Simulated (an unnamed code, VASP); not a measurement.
# Two plane-wave programs on Na2S

```xyz
3
Lattice="0.0000 3.2836 3.2836 3.2836 0.0000 3.2836 3.2836 3.2836 0.0000" Properties=species:S:1:pos:R:3 pbc="T T T"
Na    1.6418    1.6418    1.6418
Na    4.9254    4.9254    4.9254
S     0.0000    0.0000    0.0000
```

The cell comes from a database or a generator and needn't be the stable form of this composition.

Alike in both runs: functional PBE; k mesh 6 × 6 × 6; occupations gaussian, width 0.02 eV; no spin polarisation.

The unnamed code relaxed the structure, and its values are those at the end. VASP's run is a single point on that final structure, the one shown.

|  | VASP | unnamed code |
| --- | --- | --- |
| version | VASP 6.6.1 | unnamed code |
| potentials or method | VASP PAW PBE potentials, release 64 (Na_pv, S) | scalar-relativistic, plane waves, PAW |
| plane-wave cutoff (eV) | 520 | 420 |
| valence electrons in the cell | 20 | 24 |

```csv
,VASP,unnamed code,unnamed code less VASP
gap on the k mesh at the Fermi level (eV),2.45,2.45,+0.002
least direct gap on the mesh (eV),2.45,2.45,+0.002
pressure (GPa),0.0,0.0,-0.02
```

With one functional, cell and mesh, what is left measures potentials, basis and numerics. The two sets of potentials don't hold the same shells in valence.

How long it took:

- unnamed code: 9.4 s of wall time on 1 thread of an Arm Neoverse N1, started by `dft run input.yaml --threads 1 --pin off --max-ram 1331MiB --backend cpu --events-out ev --progress --plain --runs-dir out`.

Each time is that of a single run on a shared host, so it is rough. The unnamed code's time covers its whole relaxation, of 4 steps. The unnamed code was a development build.
